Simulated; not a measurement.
Wanted: the native input for a run.

| Item | Value |
| --- | --- |
| Task | phonons |
| Functional | PBEsol |
| Potentials or basis | built-in PAW |
| Cutoff | 420 eV (not typed: the program's choice for these potentials) |
| k mesh | 6 × 6 × 6 |
| Occupations | fermi-dirac, width 0.05 eV |
| Spin | collinear spin, ferromagnetic start |
| Starting moments | [0.0, 1.0, 0.0, 0.0] μB |

Crystal: LuNiC2.

```xyz
4
Lattice="3.4477 0.0000 0.0000 0.0000 2.2284 2.9570 0.0000 -2.2284 2.9570" Properties=species:S:1:pos:R:3 pbc="T T T"
Lu    0.0000    0.0000    5.9035
Ni    1.7239    0.0000    2.3000
C     1.7239   -0.6870    4.1335
C     1.7239    0.6870    4.1335
```

The cell is a database's computed one.

These files were run (other wordings do the same):

input.yaml

```yaml
crystal:
  lattice:
    - [3.44770319, 0.0, 0.0]
    - [0.0, 2.22836484, 2.95699915]
    - [0.0, -2.22836484, 2.95699915]
  atoms:
    - { symbol: Lu, position: [0.0, 0.99823287, 0.99823287] }
    - { symbol: Ni, position: [0.5, 0.38890523, 0.38890523], spin: 1.0 }
    - { symbol: C, position: [0.5, 0.54479085, 0.85307206] }
    - { symbol: C, position: [0.5, 0.85307206, 0.54479085] }
hamiltonian:
  xc: pbesol
  pseudopotentials: { kind: paw }
magnetization:
  spin_polarized: true
kpoints:
  mp_grid: { grid: [6, 6, 6] }
scf:
  occupations: { method: fermi_dirac, width: 0.05 }
phonons:
  method: dfpt
```

Potentials or basis: built-in PAW.

The run is started by

```sh
$ dft run input.yaml --threads 2 --pin off --max-ram 5632MiB --backend cpu --events-out ev --progress --plain --runs-dir out
```

Results of the run:

```json
{
  "Band gap on the k mesh": "none (metal or under the smearing width)",
  "Net moment": "0.00 μB per cell",
  "Absolute moment": "0.00 μB per cell",
  "Highest phonon frequency at Γ": "1359 cm⁻¹"
}
```

Caveat: spin-orbit coupling is left out, which moves the levels of the heavy elements.

Wall time 2.5 min on 2 threads of Intel(R) Xeon(R) Platinum 8259CL CPU @ 2.50GHz (Skylake/Cascade Lake), with other jobs on the host, peak memory 1 GiB.
